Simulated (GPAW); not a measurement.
# ZnS (Wurtzite-2H) (P6_3mc) in GPAW: further runs

One crystal, ZnS (Wurtzite-2H), is run at these levels: revPBE+D3(BJ), PBE, revPBE+D3; tasks: relaxation of cell and atoms, single point.

Everything below comes from runs of GPAW 26.7.0. Logs are shortened: lines on timing, memory, paths and dates and some standing lists are left out, and cuts for length are marked. The log counts tension as positive stress, the text compression.

## Step 1: Starting point

The structure is hexagonal, space group P6_3mc (No. 186). The conventional cell has a = 3.811 Å, b = 3.811 Å, c = 6.234 Å, α = 90.00°, β = 90.00°, γ = 120.00°. Zn (site symmetry 3m) is surrounded by 4 S at 2.31 to 2.40 Å. Around S (site symmetry 3m) lie 4 Zn at 2.31 to 2.40 Å.

## Step 2: Relaxation of cell and atoms, revPBE+D3(BJ), target pressure 10 GPa, at which the enthalpy is minimised

The input, run.py:

```python
from ase.calculators.mixing import SumCalculator
from ase.filters import FrechetCellFilter
from ase.io import read, write
from ase.optimize import LBFGS
from ase.units import GPa
from dftd3.ase import DFTD3
from gpaw import GPAW, PW

atoms = read('ZnS.cif')

calc = GPAW(mode=PW(600),
            xc='revPBE',
            kpts={'size': (6, 6, 3), 'gamma': True},
            occupations={'name': 'fermi-dirac', 'width': 0.05},
            nbands=31,
            convergence={'density': 1e-05, 'energy': 1e-05},
            maxiter=150,
            txt='gpaw.txt')
atoms.calc = SumCalculator([calc, DFTD3(method='revpbe', damping='d3bj')])
opt = LBFGS(FrechetCellFilter(atoms, scalar_pressure=10 * GPa), trajectory='relax.traj', logfile='-')
done = opt.run(fmax=0.05, steps=100)
calc.write('gs.gpw')
write('result.traj', atoms)
print('Converged:', done)
print('Cell:', atoms.cell.cellpar().round(4))
print('Volume:', round(atoms.get_volume(), 4))
print(atoms.get_scaled_positions().round(5))
```

The input, ZnS.cif:

```cif
data_ZnS
_cell_length_a 3.81100000
_cell_length_b 3.81100000
_cell_length_c 6.23400000
_cell_angle_alpha 90.00000000
_cell_angle_beta 90.00000000
_cell_angle_gamma 120.00000000
_space_group_name_H-M_alt 'P1'
_space_group_name_Hall 'P 1'
_space_group_IT_number 1
loop_
_space_group_symop_operation_xyz
'x,y,z'
loop_
_atom_site_label
_atom_site_type_symbol
_atom_site_symmetry_multiplicity
_atom_site_Wyckoff_symbol
_atom_site_fract_x
_atom_site_fract_y
_atom_site_fract_z
_atom_site_occupancy
Zn1 Zn 1 a 0.6666666667 0.3333333333 0.5000000000 1
Zn2 Zn 1 a 0.3333333333 0.6666666667 0.0000000000 1
S1 S 1 a 0.6666666667 0.3333333333 0.8850000000 1
S2 S 1 a 0.3333333333 0.6666666667 0.3850000000 1
```

Potentials or basis: the program's PAW data sets (release 1.2.1) made for this functional, pw.

Launch:

```
$ OMP_NUM_THREADS=1 python run.py
```

gpaw.txt:

```text
__  _  _
 | _ |_)|_||  |
 |__||  | ||/\| - 26.7.0

Input parameters:
  mode=PW(ecut=600.0),
  convergence={'density': 1e-05, 'energy': 1e-05},
  kpts=MonkhorstPack(size=(6, 6, 3), gamma=True),
  maxiter=150,
  nbands=31,
  occupations=Occupations(name='fermi-dirac', width=0.05),
  xc=XC(name='revPBE')

Diagonalizing LCAO Hamiltonian
Converting LCAO to pw mode

            S

            Zn
        S

        Zn

Atoms  # Å, Bohr magnetons
|   | symbol |         x |        y |        z |    initial magnetic moments |
|---|--------|-----------|----------|----------|-----------------------------|
| 0 |     Zn |  1.905500 | 1.100141 | 3.117000 | ( 0.0000,  0.0000,  0.0000) |
| 1 |     Zn | -0.000000 | 2.200282 | 0.000000 | ( 0.0000,  0.0000,  0.0000) |
| 2 |      S |  1.905500 | 1.100141 | 5.517090 | ( 0.0000,  0.0000,  0.0000) |
| 3 |      S | -0.000000 | 2.200282 | 2.400090 | ( 0.0000,  0.0000,  0.0000) |

Unit cell  # Å
| periodic |         x |        y |        z |  lengths |     angles |
|----------|-----------|----------|----------|----------|------------|
|      yes |  3.811000 | 0.000000 | 0.000000 | 3.811000 |  90.000000 |
|      yes | -1.905500 | 3.300423 | 0.000000 | 3.811000 |  90.000000 |
|      yes |  0.000000 | 0.000000 | 6.234000 | 6.234000 | 120.000000 |

Number of symmetries: 6
Symmetry operations  # r_c * U_cc + t_c -> r_c
|   | kind |            matrix            |
|---|------|------------------------------|
| 0 |  σ   |  1, 1, 0,  0,-1, 0,  0, 0, 1 |
| 1 |  E   |  1, 0, 0,  0, 1, 0,  0, 0, 1 |
| 2 |  C3  |  0, 1, 0, -1,-1, 0,  0, 0, 1 |
| 3 |  σ   |  0,-1, 0, -1, 0, 0,  0, 0, 1 |
| 4 |  σ   | -1, 0, 0,  1, 1, 0,  0, 0, 1 |
| 5 |  C3  | -1,-1, 0,  1, 0, 0,  0, 0, 1 |

BZ-sampling:
  Number of BZ points: 108
  Number of IBZ points: 17

  Monkhorst-Pack size: [6, 6, 3]
  Monkhorst-Pack shift: [0.08333333333333333, 0.08333333333333333, 0.0]

K-points  # in reciprocal-cell coordinates
|     |                                coordinates |     weight |
|-----|--------------------------------------------|------------|
|   0 | (  0.00000000,   0.00000000,   0.00000000) | 0.00925926 |
|   1 | (  0.00000000,   0.00000000,   0.33333333) | 0.01851852 |
|   2 | (  0.16666667,   0.00000000,  -0.33333333) | 0.05555556 |
|   3 | (  0.16666667,   0.00000000,   0.00000000) | 0.05555556 |
|   4 | (  0.16666667,   0.00000000,   0.33333333) | 0.05555556 |
|   5 | (  0.33333333,  -0.16666667,   0.00000000) | 0.05555556 |
|   6 | (  0.33333333,  -0.16666667,   0.33333333) | 0.11111111 |
|   7 | (  0.33333333,   0.00000000,  -0.33333333) | 0.05555556 |
|   8 | (  0.33333333,   0.00000000,   0.00000000) | 0.05555556 |
|   9 | (  0.33333333,   0.00000000,   0.33333333) | 0.05555556 |
| ... |                                            |            |
|  16 | (  0.50000000,   0.50000000,   0.33333333) | 0.05555556 |

Plane wave coefficients: 2641
Cutoff: 600.0 eV

Spin-components: 1 (collinear spins)
Bands:           31
Projectors:      22
Spin-degeneracy: 2
Datatype:        complex128
[... 373 lines left out ...]
Fermi level: 5.359
Eigenvalues  # (at kpt = [0.000, 0.000, 0.000])
| band index |      eig [eV] | occ [0-2] |
|------------|---------------|-----------|
|          0 |        -9.217 |     2.000 |
|        ... |               |           |
|         10 |        -1.746 |     2.000 |
|         11 |        -1.586 |     2.000 |
|         12 |        -1.176 |     2.000 |
|         13 |         3.183 |     2.000 |
|         14 |         3.183 |     2.000 |
|         15 |         4.056 |     2.000 |
[... 8 lines left out ...]
|         24 |        11.702 |     0.000 |
|         25 |        13.590 |     0.000 |
|        ... |               |           |
|         30 |        16.334 |     0.000 |

Gap: 2.438 eV
Transition (v -> c):
  (s=0, k=0, n=17, [0.00, 0.00, 0.00]) -> (s=0, k=0, n=18, [0.00, 0.00, 0.00])
No difference between direct/indirect transitions

Stress tensor  # eV/Ang^3
|         x |         y |         z |
|-----------|-----------|-----------|
| -0.039635 |  0.000000 | -0.000000 |
|  0.000000 | -0.039635 | -0.000000 |
| -0.000000 | -0.000000 | -0.027020 |

Forces  # eV/Ang
|       x |       y |        z |
|---------|---------|----------|
| 0.00000 | 0.00000 |  0.30207 |  # Zn   0
| 0.00000 | 0.00000 |  0.30199 |  # Zn   1
| 0.00000 | 0.00000 | -0.30207 |  # S    2
| 0.00000 | 0.00000 | -0.30192 |  # S    3

Interpolating wave functions to new cell

           S

        S  Zn

        Zn

Atoms  # Å, Bohr magnetons
|   | symbol |         x |        y |        z |    initial magnetic moments |
|---|--------|-----------|----------|----------|-----------------------------|
| 0 |     Zn |  1.825863 | 1.054162 | 3.004664 | ( 0.0000,  0.0000,  0.0000) |
| 1 |     Zn | -0.000000 | 2.108325 | 0.043742 | ( 0.0000,  0.0000,  0.0000) |
| 2 |      S |  1.825863 | 1.054162 | 5.197062 | ( 0.0000,  0.0000,  0.0000) |
| 3 |      S | -0.000000 | 2.108325 | 2.236171 | ( 0.0000,  0.0000,  0.0000) |

Unit cell  # Å
| periodic |         x |        y |         z |  lengths |     angles |
|----------|-----------|----------|-----------|----------|------------|
|      yes |  3.651726 | 0.000000 | -0.000000 | 3.651726 |  90.000000 |
|      yes | -1.825863 | 3.162487 |  0.000000 | 3.651726 |  90.000000 |
|      yes | -0.000000 | 0.000000 |  5.921825 | 5.921825 | 120.000000 |

Number of symmetries: 6
Symmetry operations  # r_c * U_cc + t_c -> r_c
|   | kind |            matrix            |
|---|------|------------------------------|
| 0 |  σ   |  1, 1, 0,  0,-1, 0,  0, 0, 1 |
| 1 |  E   |  1, 0, 0,  0, 1, 0,  0, 0, 1 |
| 2 |  C3  |  0, 1, 0, -1,-1, 0,  0, 0, 1 |
| 3 |  σ   |  0,-1, 0, -1, 0, 0,  0, 0, 1 |
| 4 |  σ   | -1, 0, 0,  1, 1, 0,  0, 0, 1 |
| 5 |  C3  | -1,-1, 0,  1, 0, 0,  0, 0, 1 |

BZ-sampling:
  Number of BZ points: 108
  Number of IBZ points: 17

  Monkhorst-Pack size: [6, 6, 3]
  Monkhorst-Pack shift: [0.08333333333333333, 0.08333333333333333, 0.0]
[... 2068 lines left out ...]
Fermi level: 6.779
Eigenvalues  # (at kpt = [0.000, 0.000, 0.000])
| band index |      eig [eV] | occ [0-2] |
|------------|---------------|-----------|
|          0 |        -8.777 |     2.000 |
|        ... |               |           |
|         10 |        -0.859 |     2.000 |
|         11 |        -0.859 |     2.000 |
|         12 |        -0.607 |     2.000 |
|         13 |         4.292 |     2.000 |
|         14 |         4.292 |     2.000 |
|         15 |         5.201 |     2.000 |
[... 8 lines left out ...]
|         24 |        13.077 |     0.000 |
|         25 |        15.256 |     0.000 |
|        ... |               |           |
|         30 |        17.669 |     0.000 |

Gap: 2.837 eV
Transition (v -> c):
  (s=0, k=0, n=17, [0.00, 0.00, 0.00]) -> (s=0, k=0, n=18, [0.00, 0.00, 0.00])
No difference between direct/indirect transitions

Stress tensor  # eV/Ang^3
|         x |         y |         z |
|-----------|-----------|-----------|
| -0.106971 |  0.000000 | -0.000000 |
|  0.000000 | -0.106971 |  0.000000 |
| -0.000000 |  0.000000 | -0.103701 |

Forces  # eV/Ang
|        x |       y |        z |
|----------|---------|----------|
| -0.00000 | 0.00000 |  0.02416 |  # Zn   0
|  0.00000 | 0.00000 |  0.02377 |  # Zn   1
| -0.00000 | 0.00000 | -0.02394 |  # S    2
|  0.00000 | 0.00000 | -0.02369 |  # S    3

# Writing to gs.gpw (mode='')
```

Wall time 2.7 min (1 thread of AMD EPYC 7R13 (Zen 3), shared host); peak memory 0.29 GiB.

What came out:

- Free energy: -14.8168 eV
- Relaxed volume: 17.39 Å³/atom
- Relaxed cell: a = 3.646 Å, b = 3.646 Å, c = 6.040 Å, α = 90.00°, β = 90.00°, γ = 120.00°
- Space group after relaxing (to 0.05 Å): P6_3mc (No. 186)
- Energy change on relaxing (the enthalpy is what falls): +45.8 meV/atom
- Ionic steps: 11
- Pressure after relaxing: 9.9 GPa
- Largest force after relaxing: 0.036 eV/Å
- Band gap on the k mesh: 2.84 eV, direct
- Dispersion energy per atom: -0.695 eV

Forces on the atoms (eV/Å):
```
Zn   0.000  0.000  0.036
Zn   0.000  0.000  0.036
S    0.000  0.000 -0.036
S    0.000  0.000 -0.036
```

Step by step:
```csv
step,energy change (eV),largest force (eV/Å),pressure (GPa),volume (Å³)
1,0.0000,0.3453,-1.17,78.41
2,-0.0114,0.3100,-0.12,77.27
3,0.2827,0.3801,12.14,68.39
4,0.1542,0.0830,9.01,70.12
5,0.1712,0.0678,9.51,69.82
6,0.1938,0.0070,10.17,69.42
7,0.1936,0.0339,10.18,69.42
8,0.1905,0.0608,10.10,69.47
9,0.1868,0.0760,10.00,69.52
10,0.1830,0.0706,9.90,69.56
11,0.1834,0.0364,9.90,69.55
```

Final structure:
```cif
data_structure
_symmetry_space_group_name_H-M 'P 1'
_symmetry_Int_Tables_number 1
_cell_length_a 3.6464
_cell_length_b 3.6464
_cell_length_c 6.0397
_cell_angle_alpha 90.000
_cell_angle_beta 90.000
_cell_angle_gamma 120.000
_cell_volume 69.55
loop_
_atom_site_label
_atom_site_type_symbol
_atom_site_fract_x
_atom_site_fract_y
_atom_site_fract_z
_atom_site_occupancy
Zn1 Zn 0.66667 0.33333 0.50661 1
Zn2 Zn 0.33333 0.66667 0.00661 1
S1 S 0.66667 0.33333 0.87839 1
S2 S 0.33333 0.66667 0.37838 1
```

Levels at points of the mesh, in eV from the valence-band top:
```
           k point  band 14  band 15  band 16  band 17  band 18  band 19  band 20  band 21  band 22  band 23
(0.00, 0.00, 0.00)    -1.07    -1.07    -0.16     0.00     0.00     2.84     3.46     6.24     6.24     6.36
(0.50, 0.50, 0.00)    -4.61    -3.89    -2.68    -2.10    -1.07     3.62     4.56     4.98     6.77     7.82
```

Caveat: the real-space grid changes only in steps as the cell moves.

## Step 3: Single point, PBE

The input, run.py:

```python
from ase import Atoms
from ase.dft.bandgap import bandgap
from ase.io import write
from ase.units import GPa
from gpaw import GPAW, PW

atoms = Atoms(['Zn', 'Zn', 'S', 'S'],
              cell=[[3.811, 0.0, 0.0],
                    [-1.9055, 3.3004228138, 0.0],
                    [0.0, 0.0, 6.234]],
              scaled_positions=[[0.6666666667, 0.3333333333, 0.5],
                                [0.3333333333, 0.6666666667, 0.0],
                                [0.6666666667, 0.3333333333, 0.885],
                                [0.3333333333, 0.6666666667, 0.385]],
              pbc=True)

calc = GPAW(mode=PW(400),
            xc='PBE',
            kpts={'size': (6, 6, 3), 'gamma': True},
            occupations={'name': 'fermi-dirac', 'width': 0.05},
            nbands=31,
            convergence={'density': 1e-05, 'energy': 1e-05},
            maxiter=80,
            txt='gpaw.txt')
atoms.calc = calc
energy = atoms.get_potential_energy()
forces = atoms.get_forces()
stress = atoms.get_stress()
calc.write('gs.gpw')
write('result.traj', atoms)
print(f'Energy: {energy:.6f} eV')
print('Forces (eV/A):')
print(forces.round(4))
print('Stress (GPa):', (stress / GPa).round(3))
print('Fermi level:', round(calc.get_fermi_level(), 4), 'eV')
print(f'Gap: {bandgap(calc)[0]:.4f} eV, direct: {bandgap(calc, direct=True)[0]:.4f} eV')
```

Potentials or basis: GPAW PAW data sets (gpaw-data 1.2.1), pw.

Launch:

```
$ OMP_NUM_THREADS=1 python run.py
```

Wall time 12 s (1 thread of AMD EPYC 7R13 (Zen 3), shared host); peak memory 0.16 GiB.

These settings aren't checked as converged: the numbers below hold their error.

What came out:

- Free energy: -13.6974 eV
- Pressure: 1.4 GPa
- Largest force: 0.329 eV/Å
- Band gap on the k mesh: 2.24 eV, direct

Caveat: the cutoff is short for stress and forces, so pressures can be off by a GPa or more.

## Step 4: Relaxation of cell and atoms, revPBE+D3

The input, run.py:

```python
from ase.calculators.mixing import SumCalculator
from ase.filters import FrechetCellFilter
from ase.io import read, write
from ase.optimize import LBFGS
from dftd3.ase import DFTD3
from gpaw import GPAW, PW

atoms = read('ZnS.xyz')

calc = GPAW(mode=PW(600),
            xc='revPBE',
            kpts={'size': (6, 6, 3), 'gamma': True},
            occupations={'name': 'fermi-dirac', 'width': 0.05},
            nbands=31,
            convergence={'density': 1e-05, 'energy': 1e-05},
            maxiter=150,
            txt='gpaw.txt')
atoms.calc = SumCalculator([calc, DFTD3(method='revpbe', damping='d3zero')])
opt = LBFGS(FrechetCellFilter(atoms), trajectory='relax.traj', logfile='-')
done = opt.run(fmax=0.02, steps=100)
calc.write('gs.gpw')
write('result.traj', atoms)
print('Converged:', done)
print('Cell:', atoms.cell.cellpar().round(4))
print('Volume:', round(atoms.get_volume(), 4))
print(atoms.get_scaled_positions().round(5))
```

The input, ZnS.xyz:

```xyz
4
Lattice="3.8110000000 0.0000000000 0.0000000000 -1.9055000000 3.3004228138 0.0000000000 0.0000000000 0.0000000000 6.2340000000" Properties=species:S:1:pos:R:3 pbc="T T T"
Zn     1.9055000002      1.1001409378      3.1170000000
Zn    -0.0000000002      2.2002818760      0.0000000000
S      1.9055000002      1.1001409378      5.5170900000
S     -0.0000000002      2.2002818760      2.4000900000
```

Potentials or basis: the program's PAW data sets (release 1.2.1) made for this functional, pw.

Launch:

```
$ OMP_NUM_THREADS=1 python run.py
```

Run time: 2.8 min. Hardware: 1 thread of Intel Xeon Platinum 8259CL at 2.50GHz (Skylake/Cascade Lake), shared host; peak memory 0.27 GiB.

Results (log left out):

| Quantity | Value |
| --- | --- |
| Free energy | -14.5493 eV |
| Relaxed volume | 19.29 Å³/atom |
| Relaxed cell | a = 3.788 Å, b = 3.788 Å, c = 6.208 Å, α = 90.00°, β = 90.00°, γ = 120.00° |
| Space group after relaxing (to 0.05 Å) | P6_3mc (No. 186) |
| Energy gained by relaxing | 6.5 meV/atom |
| Ionic steps | 8 |
| Pressure after relaxing | 0.0 GPa |
| Largest force after relaxing | 0.007 eV/Å |
| Band gap on the k mesh | 2.40 eV, direct |
| Dispersion energy per atom | -0.498 eV |

Forces in eV/Å, atoms in the order of the input:
```
Zn   0.000  0.000  0.007
Zn   0.000  0.000  0.007
S    0.000  0.000 -0.007
S    0.000  0.000 -0.006
```

The path:
```tsv
step	energy change (eV)	largest force (eV/Å)	pressure (GPa)	volume (Å³)
1	0.0000	0.3219	-1.07	78.41
2	-0.0070	0.2767	-1.01	78.30
3	-0.0233	0.0773	-0.38	77.56
4	-0.0245	0.0069	-0.48	77.65
5	-0.0247	0.0052	-0.42	77.59
6	-0.0256	0.0095	0.14	77.06
7	-0.0256	0.0104	0.13	77.07
8	-0.0259	0.0073	0.01	77.16
```

Final structure:
```
CELL_PARAMETERS angstrom
3.78847 0.00000 0.00000
-1.89424 3.28091 0.00000
0.00000 0.00000 6.20776
ATOMIC_POSITIONS crystal
Zn 0.66667 0.33333 0.50521
Zn 0.33333 0.66667 0.00521
S 0.66667 0.33333 0.87979
S 0.33333 0.66667 0.37979
```

Levels at points of the mesh, in eV from the valence-band top:
| k point | band 14 | band 15 | band 16 | band 17 | band 18 | band 19 | band 20 | band 21 | band 22 | band 23 |
| --- | --- | --- | --- | --- | --- | --- | --- | --- | --- | --- |
| (0.00, 0.00, 0.00) | -0.92 | -0.92 | -0.08 | 0.00 | 0.00 | 2.40 | 3.21 | 6.32 | 6.32 | 6.59 |
| (0.50, 0.50, 0.00) | -4.15 | -3.33 | -2.29 | -1.71 | -0.91 | 3.73 | 4.37 | 5.18 | 6.92 | 7.54 |

Caveat: the real-space grid changes only in steps as the cell moves. A hybrid or GW would open this gap; revPBE tends to underestimate it.
